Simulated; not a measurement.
**TlPF6: Quadrupolar parameters**

The cell is a COD entry, its atoms then relaxed with PBE in this cell.

Space group Pa-3 (No. 205); a = 7.9400 Å.

```csv
site,Wyckoff,site symmetry,x,y,z
Tl,4b,.-3.,0.5000,0.5000,0.5000
P,4a,.-3.,0.0000,0.0000,0.0000
F,24d,1,0.1313,0.1434,0.9313
```

One atom of each set is listed.

Computed with an electronic-structure code: DFT, PBE, plane waves and PAW, scalar-relativistic, 420 eV cutoff, Γ-centred 3×3×3 k-points, Fermi–Dirac smearing 0.02 eV.

Conventions: |V_zz| ≥ |V_yy| ≥ |V_xx|, η = (V_xx − V_yy)/V_zz, C_Q = eQV_zz/h.

```csv
site,atoms,first shell,V_zz (10²¹ V/m²),η,C_Q (MHz)
Tl,4,18 F at 3.07–3.76 Å,0.78,0.00,–
P,4,6 F at 1.64 Å,-0.054,0.00,–
F,24,1 P at 1.64 Å; also 2 Tl at 3.07–3.19 Å,18.85,0.08,–
```

An axis of threefold or higher order runs through Tl and P, so V_zz lies along it and η is zero. At F V_zz points along its bond to P (within 1°).

Tl, P, F have no stable isotope with a ground-state quadrupole moment in the table, so no C_Q is given.

Spin–orbit coupling is left out, which by the program's warning shifts gradients at and beside heavy atoms such as Tl by some per cent, and by up to a factor of two.

The relaxation (4 steps) took 1.7 min of wall time (1.7 min of CPU time) and 0.91 GiB at its peak, on 1 thread of Arm Neoverse V2 (aarch64; 8 cores open to the job, memory cap 3.0 GiB, no GPU), a shared host with a load of 0.8 a core.
